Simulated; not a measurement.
**Li2CO3 — electric field gradients**

The cell is a structure deposited in the COD, its atoms then relaxed with PBE in this cell.

```
Li C O
1.0
     4.17942   -2.48688    0.00000
     4.17942    2.48688    0.00000
    -2.59691    0.00000    5.62306
Li C O
4 2 6
Cartesian
  4.9593 -0.2683 1.8815
  2.1011 -0.2683 0.9300
  0.8027 0.2683 3.7415
  3.6608 0.2683 4.6931
  2.2317 -2.1529 4.2173
  3.5302 2.1529 1.4058
  2.2317 -0.8730 4.2173
  3.5302 0.8730 1.4058
  -0.8793 -0.3186 4.5725
  5.3427 -0.3186 3.8621
  6.6412 0.3186 1.0506
  0.4192 0.3186 1.7609
```

Atom numbers follow the list; atoms alike are taken as one site, whose name carries the number of the first.

Computed with an electronic-structure code: DFT, r2SCAN, plane waves and PAW, scalar-relativistic, 500 eV cutoff, Γ-centred 6×6×4 k-points, Fermi–Dirac smearing 0.02 eV.

V_zz is the principal component of the electric field gradient with the largest magnitude, η = (V_xx − V_yy)/V_zz and C_Q = eQV_zz/h.

⁶Li: I = 1, Q = -0.8080 mb; O-17: I = 5/2, Q = -25.58 mb. Q values from Pyykkö, Mol. Phys. 116, 1328 (2018).

```
site  atoms (order as listed)                                                   first shell  V_zz (10²¹ V/m²)     η  C_Q (MHz)
  Li               1, 2, 3, 4                   4 O at 1.89–2.02 Å; also 3 O at 3.10–3.25 Å             0.080  0.79     -0.002
   C                     5, 6                                            3 O at 1.28–1.30 Å              3.13  0.13          –
  O7                     7, 8            1 C at 1.28 Å, 2 Li at 1.89 Å; also 2 Li at 3.10 Å            -12.42  0.97       7.68
  O9            9, 10, 11, 12  1 C at 1.30 Å, 3 Li at 1.94–2.02 Å; also 2 Li at 3.10–3.25 Å             12.94  0.88      -8.01
```

At C V_zz stands upright on the plane through its three neighbours (within 1°).

C has no stable isotope with a ground-state quadrupole moment in the table, so no C_Q is given.

The largest force is 0.5 eV/Å, so the atoms aren't at the calculated equilibrium and relaxing them would move these values. With these PAW files V_zz is typically within 2 to 3 % of all-electron values, but misses above 10 % occur on Li. Where η is near 1 the sign of V_zz means little.

Hardware: 1 thread of Arm Neoverse V2 (aarch64; 32 cores open to the job, memory cap 2.5 GiB, no GPU), a shared host with a load of 0.8 a core. Wall time 42 s, CPU time 42 s, peak memory 0.79 GiB.
